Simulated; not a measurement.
## A run on BRh that went wrong

Intended: BRh, PBE, plane waves and PAW. The input:

```yaml
crystal:
  lattice:
    - [3.3770702812, 0.0, 0.0]
    - [-1.6885351406, 2.9246286539, 0.0]
    - [0.0, 0.0, 4.09568486]
  atoms:
    - { symbol: B, position: [0.0, 0.0, 0.0] }
    - { symbol: B, position: [0.0, 0.0, 0.5] }
    - { symbol: Rh, position: [0.6666666667, 0.3333333333, 0.75] }
    - { symbol: Rh, position: [0.3333333333, 0.6666666667, 0.25] }
basis:
  ecutwfc: 420
kpoints:
  mp_grid: { grid: [15, 15, 10] }
hamiltonian:
  xc: pbe
scf:
  occupations: { method: fixed }
output:
  forces: true
  stress: true
  eigenvalues: true
```

Output, shortened (HF is the Harris–Foulkes energy, dr2 the density residual in eV):

```text
Pseudopotential: B, paw, valence charge 3, recommended cutoff 420 eV (normal)
Pseudopotential: Rh, paw, valence charge 17, recommended cutoff 420 eV (normal)
Crystal: 4 atoms, lattice volume = 40.452 Å³
Basis set: ecut = 420 eV, 793 PW (Γ), exchange–correlation on 48×48×60 points (8 copies of the dense FFT grid, shifted against one another)
Bands: 24, of which v1, the nominal top of the filled ones, is band 20 counted from 1 (19 counted from 0)
Symmetry: 24 space group operations
Space group: P63/mmc (ITA 194), of the structure as read, at distance tolerance 3.4e-5 Å
k-points: 162 of 2250
Initial density: superposition of atomic densities, corrected by the library's trained network
SCF iter   1: HF=-13119.094750 eV  Δρ=5.74e-3  dr2=5.64e-3
SCF iter   2: HF=-13119.094765 eV  Δρ=2.72e-3  dr2=8.29e-4
SCF iter   3: HF=-13119.094782 eV  Δρ=9.86e-4  dr2=1.63e-4
SCF iter   4: HF=-13119.094784 eV  Δρ=1.60e-4  dr2=6.20e-6
SCF iter   5: HF=-13119.094792 eV  Δρ=2.35e-5  dr2=1.09e-7
SCF iter   6: F=-13119.094792 eV  HF=-13119.094792 eV  Δρ=4.75e-6  dr2=8.45e-9
SCF 1 converged in 6 iterations: F = -13119.094792 eV  dr2 = 8.45e-9
SCF converged after 6 iterations
Free energy (F): -13119.094792 eV
E sigma→0 (E₀):  -13119.094792 eV
Fermi energy:    20.297269 eV
--- Forces (eV/Å), atoms counted from 1 ---
  atom   1  B      0.00000000     0.00000000     0.00000000
  atom   2  B     -0.00000000     0.00000000     0.00000000
  atom   3  Rh    -0.00000000    -0.00000000     0.00000000
  atom   4  Rh     0.00000000     0.00000000     0.00000000
--- Stress (GPa, compression-positive) ---
        3.359929       0.000000       0.000000
        0.000000       3.359929       0.000000
        0.000000       0.000000       4.358750
  P = ⅓ Tr σ = 3.6929 GPa (36.929 kbar)
```

**Question.** What is the cause?
A. A relaxation cut at too few steps
B. Fixed occupations on a metal
C. An atom listed twice
D. An unconverged density accepted at the iteration limit
E. A smearing wider than the gap allows

**Answer.** B. Bands cross the Fermi level, so no fixed count of filled bands holds at every k-point. The cure is a smearing.

Fix:

```diff
 scf:
-  occupations: { method: fixed }
+  occupations: { method: gaussian, width: 0.1 }
```

The mended run converges, with no gap, a pressure of 3.36 GPa. The faulty run's energy lay 19.9 meV per atom higher. The faulty run also carried warnings: band overlap at count; metallic iterate.

Run times: of two timed runs behind this (PBE single point; inputs of 4 atoms), the shorter took 2.1 s of wall time and the longer 2.2 s, on 2 threads (processor not recorded). The program was a development build.
